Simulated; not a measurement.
Take a crystal in which Sc has been replaced by Y on all its sites, with the cell rescaled by a rough guess (in some cases also distorted within its space group) and nothing relaxed:

```yaml
crystal:
  lattice:
    - [4.45675, 0.00000, 0.00000]
    - [-2.22838, 3.85966, 0.00000]
    - [0.00000, 0.00000, 7.08186]
  atoms:
    - { symbol: Y, position: [0.00000, 0.00000, 0.00120] }
    - { symbol: Y, position: [0.00000, 0.00000, 0.50120] }
    - { symbol: Ge, position: [0.33333, 0.66667, 0.29800] }
    - { symbol: Ge, position: [0.66667, 0.33333, 0.79800] }
    - { symbol: Au, position: [0.33333, 0.66667, 0.70000] }
    - { symbol: Au, position: [0.66667, 0.33333, 0.20000] }
```

These are results of an electronic-structure code, DFT PBEsol, scalar-relativistic, plane waves, PAW, not measurements.

Settings: cutoff 420 eV, Γ-centred mesh 9×9×6 on the computed 6-atom cell, Gaussian smearing of 0.10 eV; no spin polarisation.

(1) Will this cell want to expand or contract, and how hard?

(2) Is it a metal on this mesh?

(3) What is its energy against the elements in their standard states?

Spin-orbit coupling is left out, which matters for the bands of heavy elements.

## Answers

(1) The pressure is -0.2 GPa (positive in compression), so the cell would hardly change its volume.

(2) Yes, a band crosses the Fermi level.

(3) -0.900 eV/atom at this unrelaxed geometry, with the elements in the same functional.

Run times: 4 timed runs behind this took 0.79 to 27 s of wall time each, on 1 to 4 threads (processor not recorded). For example: PBEsol single point, 27 s on one thread. Launch command of the longest: `dft run input.yaml --threads 1 --pin off --max-ram 1331MiB --backend cpu --events-out ev --progress --plain --runs-dir out`. The program was a development build.
